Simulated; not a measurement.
Crystal: Ta2O5.

```xyz
7
Lattice="3.8414 0.0000 0.0000 0.0000 3.8627 0.0000 -1.8189 0.0000 6.5290" Properties=species:S:1:pos:R:3 pbc="T T T"
Ta    0.9667    0.0000    1.3625
Ta    1.0558    0.0000    5.1665
O     1.0112    0.0000    3.2645
O     2.8771    0.0000    0.8447
O    -0.8547    0.0000    5.6843
O     0.9311    1.9314    1.3167
O     1.0914    1.9314    5.2123
```

The cell comes from a database or a generator and needn't be the stable form of this composition.

Base run:

| Item | Value |
| --- | --- |
| Program | unnamed code |
| Functional | PBE |
| Potentials or basis | built-in PAW |
| Cutoff | 420 eV (not typed: the program's choice for these potentials) |
| k mesh | 5 × 5 × 3 |
| Occupations | fermi-dirac, width 0.05 eV |
| Spin | no spin polarisation |
| Hubbard terms | Ta d U = 2 eV |

Its results: band gap on the k mesh 2.62 eV, indirect (least direct gap 3.15 eV); pressure 5.1 GPa; largest force 0.018 eV/Å.

Task: The run is repeated on the same cell with these changes: hubbard terms from Ta d U = 2 eV to none; hubbard projectors from ortho-atomic (the default) to none. What comes out?

Result: Band gap on the k mesh 2.39 eV, indirect (least direct gap 2.91 eV); pressure 4.2 GPa; largest force 0.061 eV/Å.

The U term pushes filled and empty states of the shell apart.

Caveats: odd divisions of the mesh miss points on the zone boundary, where band edges often lie, so the gap on the mesh can be too wide; spin-orbit coupling is left out, which moves the levels of the heavy elements; the density of states is complete only up to the lowest level of the last band computed.

A k mesh can miss the band edges.

Of two timed runs behind this (inputs of 7 atoms), the shorter took 4.8 s of wall time and the longer 5.9 s, on 4 threads of Arm Neoverse V1. Launch command: `dft run input.yaml --threads 4 --pin off --max-ram 11264MiB --backend cpu --events-out ev --progress --plain --runs-dir out`. The hosts were shared with other jobs. The program was a development build.
